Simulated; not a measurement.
# TiPd under changes of volume

One of the cells (16.079 Å³/atom); the others are scaled copies at fixed shape and fractional positions:

```
Pd Ti
1.0
     3.18000    0.00000    0.00000
     0.00000    3.18000    0.00000
     0.00000    0.00000    3.18000
Pd Ti
1 1
Direct
  0.00000 0.00000 0.00000
  0.50000 0.50000 0.50000
```

* Program: an electronic-structure code
* Functional: PBE0
* Potentials or basis: built-in PAW
* Cutoff: 420 eV (not typed: the program's choice for these potentials)
* k mesh: 4 × 4 × 4
* Occupations: fermi-dirac, width 0.05 eV
* Spin: no spin polarisation

| volume (Å³/atom) | energy over the lowest point (meV/atom) | pressure (GPa) |
| --- | --- | --- |
| 15.114 | 8.47 | 6.1 |
| 15.436 | 0.37 | 2.0 |
| 15.757 | 0.00 | -1.6 |
| 16.079 | ? | ? |
| 16.400 | 18.97 | -7.7 |
| 16.722 | 36.88 | -10.2 |
| 17.043 | 59.68 | -12.5 |

**Question.** What does the run at 16.079 Å³/atom give?

**Answer.** Energy over the lowest point 6.35 meV/atom; pressure -4.8 GPa.

Worked out: A Birch-Murnaghan fit of order 3 (a polynomial in V^(-2/3)) to the other rows has its minimum at 15.61 Å³/atom with B0 = V·E''(V) = 174 GPa and B' = 4.6. It gives 6.44 meV/atom at 16.079 Å³/atom, against the run's 6.35, and -dE/dV = -4.8 GPa, against -4.8.

Energies are extrapolated to zero smearing.

Caveats: all runs use coarse meshes; the PAW data sets come from PBE, with cores solved anew for the run's functional, which leaves a small shift of forces and pressure; the thresholds are loose for stress.

Timing: 7 timed runs behind this (PBE0 single point; inputs of 2 atoms) took 15 to 20 s of wall time each (median 17 s), on 2 threads of AMD EPYC (Zen 3). Launch command: `dft run input.yaml --threads 2 --pin off --max-ram 5632MiB --backend cpu --events-out ev --progress --plain --runs-dir out`. The hosts were shared, so the times are rough. The program was a development build.
